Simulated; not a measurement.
HgTe at several levels of theory

Method: DFT r2SCAN, plane waves, PAW. The atoms stay where they are, in a cell that isn't relaxed at these levels; pressure is positive in compression. “Off” is scalar-relativistic.

```yaml
crystal:
  lattice:
    - [4.65544, 0.00000, 0.00000]
    - [-2.32772, 4.03173, 0.00000]
    - [0.00000, 0.00000, 10.42319]
  atoms:
    - { symbol: Hg, position: [0.31614, 0.31614, 0.00000] }
    - { symbol: Hg, position: [0.00000, 0.68386, 0.66667] }
    - { symbol: Hg, position: [0.68386, 0.00000, 0.33333] }
    - { symbol: Te, position: [0.48557, 0.48557, 0.50000] }
    - { symbol: Te, position: [0.00000, 0.51443, 0.16667] }
    - { symbol: Te, position: [0.51443, 0.00000, 0.83333] }
```

```json
{
 "plane-wave cutoff": "500 eV",
 "Γ-centred k-mesh": "6×6×4",
 "occupation rule": "Gaussian smearing, 0.02 eV"
}
```

| spin–orbit coupling | gap on mesh (eV) | P (GPa) | largest force (eV/Å) |
| --- | --- | --- | --- |
| off | 0.87 | -0.2 | 0.032 |

Problem. What do the runs give for on?

Solution. They give:

```tsv
spin–orbit coupling	gap on mesh (eV)	P (GPa)	largest force (eV/Å)
on	0.84	-0.5	0.087
```

This form isn't the usual stable structure of the compound.

Wall-clock times with 6 atoms in the input: r2SCAN single point, 45 s on one thread of virtual AMD Turin (Zen 5); r2SCAN single point with spin-orbit coupling, 13 min on one thread of AMD EPYC (Zen 3). Each time covers all that its run computed. The hosts were shared, and the program was a development build.
